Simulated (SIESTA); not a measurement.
# SnS under changes of volume

One of the cells (24.192 Å³/atom); the others are scaled copies at fixed shape and fractional positions:

```
Sn S
1.0
    11.20000    0.00000    0.00000
     0.00000    3.98700    0.00000
     0.00000    0.00000    4.33400
Sn S
4 4
Cartesian
  9.8627 2.9903 3.8148
  6.9373 0.9968 1.6478
  4.2627 2.9903 2.6862
  1.3373 0.9968 0.5192
  1.6710 2.9903 2.2567
  3.9290 0.9968 0.0897
  7.2710 2.9903 4.2443
  9.5290 0.9968 2.0773
```

* Program: SIESTA 5.4.2
* Functional: PBEsol
* Potentials or basis: PseudoDojo 0.4 standard (PBEsol files)
* Basis: DZP (energy shift 0.002 Ry)
* Grid cutoff: 500 Ry
* Energy shift: 0.002 Ry
* k mesh: 3 × 7 × 6
* Occupations: fermi-dirac, width 0.05 eV
* Spin: no spin polarisation

```tsv
volume (Å³/atom)	energy over the lowest point (meV/atom)	pressure (GPa)	gap on the mesh (eV)	largest force (eV/Å)
22.740	27.67	5.3	0.68	0.826
23.224	14.18	3.7	0.77	0.668
23.708	5.38	2.2	0.84	0.510
24.192	0.82	0.9	0.91	0.366
24.675	0.00	-0.3	0.97	0.256
25.159	2.68	-1.4	1.00	0.164
25.643	?	?	?	?
```

What does the run at 25.643 Å³/atom give?

Energy over the lowest point 8.40 meV/atom; pressure -2.4 GPa; gap on the mesh 1.02 eV; largest force 0.078 eV/Å.

Worked out: A Birch-Murnaghan fit of order 3 (a polynomial in V^(-2/3)) to the other rows has its minimum at 24.54 Å³/atom with B0 = V·E''(V) = 59 GPa and B' = 4.2 at fixed shape and positions, which overstates the stiffness. It gives 8.43 meV/atom at 25.643 Å³/atom, against the run's 8.40, and -dE/dV = -2.4 GPa, against -2.4. A parabola through the other rows of the gap, of slope 1.38 eV per unit of ln V there, extrapolates to 1.04 eV, against the run's 1.02.

Energies are extrapolated to zero smearing.

Caveats: semicore shells carry a single zeta, which can move pressures by several GPa and volumes by a few percent; spin-orbit coupling is left out, which moves the levels of the heavy elements; an odd mesh through Γ misses points on the zone boundary, where band edges often lie; the basis of atomic orbitals isn't converged, which shifts pressures, moduli and gaps.

Cost: 7 timed runs behind this (PBEsol single point; inputs of 8 atoms) took 2.2 to 2.4 min of wall time each (median 2.2 min), on one thread of Arm Neoverse V1. Launch command of the longest: `siesta < SnS.fdf > SnS.out 2>&1`. The hosts were shared with other jobs.
